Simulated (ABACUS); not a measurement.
# ZrC (Fm-3m) in ABACUS: notebook, part 2 of 2

ABACUS 3.10.1. The steps go on from the part before.

### Step 4. Single point, PBE

Input file INPUT:

```
INPUT_PARAMETERS
suffix              ZrC
calculation         scf
basis_type          pw
pseudo_dir          ./
symmetry            1
dft_functional      pbe
ecutwfc             40
pseudo_rcut         10
nspin               1
nbands              18
ks_solver           dav
smearing_method     fd
smearing_sigma      0.00367493
scf_thr             1e-08
scf_nmax            100
mixing_type         broyden
mixing_beta         0.7
cal_force           1
cal_stress          1
ecutrho             320
out_chg             1
out_pot             2
out_elf             0
kpar                4
```

Input file STRU:

```
ATOMIC_SPECIES
Zr 91.2240 zr_pbe_v1.uspp.F.UPF
C 12.0110 c_pbe_v1.2.uspp.F.UPF

LATTICE_CONSTANT
1.8897261246

LATTICE_VECTORS
0.0000000000 2.3650000000 2.3650000000
2.3650000000 0.0000000000 2.3650000000
2.3650000000 2.3650000000 0.0000000000

ATOMIC_POSITIONS
Direct

Zr
0.0
1
0.5000000000 0.5000000000 0.5000000000 1 1 1

C
0.0
1
0.0000000000 0.0000000000 0.0000000000 1 1 1
```

Input file KPT:

```
K_POINTS
0
Gamma
8 8 8 0 0 0
```

Potentials or basis: GBRV ultrasoft 1.5 PBE, plane waves.

Started as:

```
OMP_NUM_THREADS=1 mpirun -np 4 abacus > log
```

running log:

```text
ABACUS v3.10.1

               Atomic-orbital Based Ab-initio Computation at UStc

 ------------------------------------------------------------------------------------

 READING GENERAL INFORMATION
                           global_out_dir = OUT.ZrC/
                           global_in_card = INPUT
                               pseudo_dir = ./
                              orbital_dir =
                                    DSIZE = 4
                                    GSIZE = 1

 READING UNITCELL INFORMATION
                                    ntype = 2
                  lattice constant (Bohr) = 1.88973
              lattice constant (Angstrom) = 1

 READING ATOM TYPE 1
                               atom label = Zr
                      L=0, number of zeta = 1
                      L=1, number of zeta = 1
                      L=2, number of zeta = 1
             number of atom for this type = 1

 READING ATOM TYPE 2
                               atom label = C
                      L=0, number of zeta = 1
                      L=1, number of zeta = 1
                      L=2, number of zeta = 1
             number of atom for this type = 1

                        TOTAL ATOM NUMBER = 2
DIRECT COORDINATES
    atom                   x                   y                   z     mag                  vx                  vy                  vz
taud_Zr1            0.5000000000        0.5000000000        0.5000000000  0.0000        0.0000000000        0.0000000000        0.0000000000
taud_C1            0.0000000000        0.0000000000        0.0000000000  0.0000        0.0000000000        0.0000000000        0.0000000000

                          Volume (Bohr^3) = 178.534
                             Volume (A^3) = 26.4559

 Lattice vectors: (Cartesian coordinate: in unit of a_0)
                   +0              +2.365              +2.365
               +2.365                  +0              +2.365
               +2.365              +2.365                  +0
 Reciprocal vectors: (Cartesian coordinate: in unit of 2 pi/a_0)
            -0.211416           +0.211416           +0.211416
            +0.211416           -0.211416           +0.211416
            +0.211416           +0.211416           -0.211416
 The esolver type has been set to : ksdft_pw

                PAO radial cut off (Bohr) = 10

 Read in pseudopotential file is zr_pbe_v1.uspp.F.UPF
                     pseudopotential type = US
          exchange-correlation functional = PBE
                 nonlocal core correction = 1
                        valence electrons = 12
                                     lmax = 2
                           number of zeta = 5
                     number of projectors = 6
                           L of projector = 0
                           L of projector = 0
                           L of projector = 1
                           L of projector = 1
                           L of projector = 2
                           L of projector = 2
                PAO radial cut off (Bohr) = 10

 Read in pseudopotential file is c_pbe_v1.2.uspp.F.UPF
                     pseudopotential type = US
          exchange-correlation functional = PBE
                 nonlocal core correction = 1
                        valence electrons = 4
                                     lmax = 1
                           number of zeta = 2
                     number of projectors = 4
                           L of projector = 0
                           L of projector = 0
                           L of projector = 1
                           L of projector = 1
     initial pseudo atomic orbital number = 17

 SETUP THE ELECTRONS NUMBER
            electron number of element Zr = 12
      total electron number of element Zr = 12
             electron number of element C = 4
       total electron number of element C = 4
            AUTOSET number of electrons:  = 16
[... 104 lines left out ...]
       2  0.12500000  0.12500000  0.12500000  0.0156       1
       3  0.25000000  0.25000000  0.25000000  0.0156       2
       4  0.37500000  0.37500000  0.37500000  0.0156       3
       5  0.50000000  0.50000000  0.50000000  0.0078       4
       6  0.12500000  0.12500000  0.00000000  0.0117       9
[... 21 lines left out ...]
      28 -0.12500000  0.50000000  0.37500000  0.0234     101
      29  0.50000000  0.25000000 -0.25000000  0.0117     166

                               nkstot now = 29
[... K-POINTS DIRECT COORDINATES: 29 rows ...]

           k-point number in this process = 8
       minimum distributed K point number = 7
[... stars of the k points ...]

[... K-POINTS CARTESIAN COORDINATES: 8 rows ...]

[... K-POINTS DIRECT COORDINATES: 8 rows ...]

 SETUP PLANE WAVES FOR WAVE FUNCTIONS
     energy cutoff for wavefunc (unit:Ry) = 40
              fft grid for wave functions = [ 25, 25, 25 ]
                    number of plane waves = 965
                         number of sticks = 127

 PARALLEL PW FOR WAVE FUNCTIONS
     PROC   COLUMNS(POT)             PW
        1            127            965
 --------------- sum -------------------
        1            127            965

 SETUP NONLOCAL PSEUDOPOTENTIALS IN PLANE WAVE BASIS
 Zr non-local projectors:
 projector 1 L=0
 projector 2 L=0
 projector 3 L=1
 projector 4 L=1
 projector 5 L=2
 projector 6 L=2
 C non-local projectors:
 projector 1 L=0
 projector 2 L=0
 projector 3 L=1
 projector 4 L=1
      TOTAL NUMBER OF NONLOCAL PROJECTORS = 26

 Init Non-Local PseudoPotential table :
 Init Non-Local-Pseudopotential done.

                                     npwx = 778

 Make real space PAO into reciprocal space.
       max mesh points in Pseudopotential = 709
     dq(describe PAO in reciprocal space) = 0.01
                                    max q = 763

 number of pseudo atomic orbitals for Zr is 5
WARNING: norm of atomic wavefunction # 3 of atomic type Zr is 0.999925, renormalized
WARNING: norm of atomic wavefunction # 4 of atomic type Zr is 0.999537, renormalized
WARNING: norm of atomic wavefunction # 5 of atomic type Zr is 0.987053, renormalized

 number of pseudo atomic orbitals for C is 2
WARNING: norm of atomic wavefunction # 2 of atomic type C is 0.99999, renormalized

 -------------------------------------------
 SELF-CONSISTENT
 -------------------------------------------
                                 init_chg = atomic

 PW ALGORITHM --------------- ION=   1  ELEC=   1--------------------------------

 Density error is 0.613349054766
                          Error Threshold = 0.01
----------------------------------------------------------
     Energy           Rydberg                 eV
----------------------------------------------------------
 E_KohnSham     -110.4853468262      -1503.2302623431
 E_Harris       -111.9140567276      -1522.6688577904
 E_Fermi        1.0010800477         13.6203928027
----------------------------------------------------------
[... 75 lines left out ...]
 Density error is 1.04080169143e-09
                          Error Threshold = 3.4406318856e-10
----------------------------------------------------------
     Energy           Rydberg                 eV
----------------------------------------------------------
 E_KohnSham     -110.7693053018      -1507.0937156059
 E_KS(sigma->0) -110.7691989980      -1507.0922692691
 E_Harris       -110.7692495801      -1507.0929574735
 E_band         -3.8133011194        -51.8826234135
 E_one_elec     -8.2493825127        -112.2386071546
 E_Hartree      12.6635560784        172.2965196094
 E_xc           -21.4090046119       -291.2844512298
 E_Ewald        -93.7742616481       -1275.8642841572
 E_entropy(-TS) -0.0002126075        -0.0028926737
 E_descf        0.0000000000         0.0000000000
 E_exx          0.0000000000         0.0000000000
 E_Fermi        1.0764825318         14.6462962302
----------------------------------------------------------

 charge density convergence is achieved
 final etot is -1507.0937156 eV
 EFERMI = 14.64629623 eV
The vacuum level is 9.5661943978 eV

 STATE ENERGY(eV) AND OCCUPATIONS    NSPIN == 1
 1/8 kpoint (Cartesian) = 0.0000 0.0000 0.0000 (749 pws)
       1       -33.4971     0.00390625
       2       -11.2207     0.00390625
       3       -11.2207     0.00390625
       4       -11.2207     0.00390625
       5        3.46082     0.00390625
       6        15.6225    1.29496e-11
[... 98 lines left out ...]
       5        3.88551      0.0234375
       6        13.2353      0.0234375
[... 10 lines left out ...]
      17        34.0689        0.00000
      18        36.1482        0.00000

[... levels at 2 further k points ...]

------------------------------------------------------------------------------------------
 TOTAL-FORCE (eV/Angstrom)
------------------------------------------------------------------------------------------
                       Zr1         0.0000000000         0.0000000000         0.0000000000
                        C1         0.0000000000         0.0000000000         0.0000000000
------------------------------------------------------------------------------------------

----------------------------------------------------------------
 TOTAL-STRESS (KBAR)
----------------------------------------------------------------
       -31.0953351208        -0.0000000000        -0.0000000000
         0.0000000000       -31.0953351208        -0.0000000000
        -0.0000000000        -0.0000000000       -31.0953351208
----------------------------------------------------------------
 TOTAL-PRESSURE: -31.095335 KBAR

 --------------------------------------------
 !FINAL_ETOT_IS -1507.0937156058835171 eV
 --------------------------------------------
```

Results:

| Property | Result |
| --- | --- |
| Free energy | -1507.0937 eV |
| Pressure | -3.1 GPa |
| Band gap on the k mesh | none (metal or under the smearing width) |

### Step 5. Relaxation of cell and atoms, PBE

Edit INPUT of step 4 so:

```diff
@@ -2,3 +2,3 @@
 suffix              ZrC
-calculation         scf
+calculation         cell-relax
 basis_type          pw
@@ -10,3 +10,3 @@
 nspin               1
-nbands              18
+nbands              12
 ks_solver           dav
@@ -21,5 +21,7 @@
 ecutrho             320
-out_chg             1
-out_pot             2
-out_elf             0
+relax_nmax          60
+force_thr_ev        0.005
+relax_method        cg
+out_stru            1
+stress_thr          0.5
 kpar                4
```

STRU is that of step 4.

KPT is that of step 4.

Started as:

```
OMP_NUM_THREADS=1 mpirun -np 4 abacus > log
```

The run converged. Its results:

| Property | Result |
| --- | --- |
| Free energy | -1507.0974 eV |
| Relaxed volume | 13.04 Å³/atom |
| Relaxed cell | a = 3.329 Å, b = 3.329 Å, c = 3.329 Å, α = 60.00°, β = 60.00°, γ = 60.00° |
| Space group after relaxing (to 0.05 Å) | Fm-3m (No. 225) |
| Energy gained by relaxing | 1.9 meV/atom |
| Ionic steps | 3 |
| Pressure after relaxing | 0.0 GPa |
| Band gap on the k mesh | none (metal or under the smearing width) |

The path:
| step | energy change (eV) | largest force (eV/Å) | pressure (GPa) | volume (Å³) |
| --- | --- | --- | --- | --- |
| 1 | 0.0000 | 0.0000 | -3.12 | 26.46 |
| 2 | 0.0072 | 0.0000 | 5.71 | 25.45 |
| 3 | -0.0037 | 0.0000 | -0.03 | 26.08 |

Final structure:
```
CELL_PARAMETERS angstrom
0.00000 2.35372 2.35372
2.35372 0.00000 2.35372
2.35372 2.35372 0.00000
ATOMIC_POSITIONS crystal
Zr 0.50000 0.50000 0.50000
C 0.00000 0.00000 0.00000
```

Levels at points of the mesh, in eV from the Fermi level:
| k point | band 6 | band 7 | band 8 | band 9 | band 10 | band 11 |
| --- | --- | --- | --- | --- | --- | --- |
| (0.00, 0.00, 0.00) | 0.98 | 0.98 | 1.14 | 1.14 | 1.14 | 2.85 |
| (0.50, 0.50, 0.50) | -5.23 | -2.87 | -2.87 | 4.52 | 4.52 | 5.35 |
| (0.50, 0.50, 0.00) | -2.02 | -1.70 | 0.10 | 0.10 | 4.47 | 5.68 |

Caveat: there are fewer bands than atomic start orbitals, so a level may be missed at k points of high symmetry.

### Step 6. Overview

```csv
task,potentials or basis,cell,k mesh,cutoff (eV),radial cutoff of the potentials (pseudo_rcut),SCF threshold on the density,eigensolver,max steps of the relaxation,force threshold,gap on the mesh (eV),pressure (GPa),relaxed volume (Å³/atom)
single point,"PseudoDojo NC SR 0.5 PBE stringent, DZP LCAO (the cutoffs set its grid)",as given,9 × 9 × 9,1361,7 bohr,1e-07,genelpa,-,-,none,-2.3,-
relaxation of cell and atoms,"PseudoDojo NC SR 0.5 PBE stringent, DZP LCAO (the cutoffs set its grid)",relaxed,9 × 9 × 9,1361,7 bohr,1e-07,genelpa,60,0.01 eV/Å,-,0.0,13.08
single point,"GBRV ultrasoft 1.5 PBE, plane waves",as given,8 × 8 × 8,544,10 bohr,1e-08,dav,-,-,none,-3.1,-
relaxation of cell and atoms,"GBRV ultrasoft 1.5 PBE, plane waves",relaxed,8 × 8 × 8,544,10 bohr,1e-08,dav,60,0.005 eV/Å,none,0.0,13.04
```

Alike in all rows: level PBE; no spin polarisation; smearing fermi-dirac 0.05 eV.

Caveats: the atomic orbitals were generated for these runs and aren't a published set (some runs); the basis of atomic orbitals isn't converged, which shifts pressures, moduli and gaps (some runs); there are fewer bands than atomic start orbitals, so a level may be missed at k points of high symmetry (some runs).

Absolute energies hang on the potentials; compare differences alone.
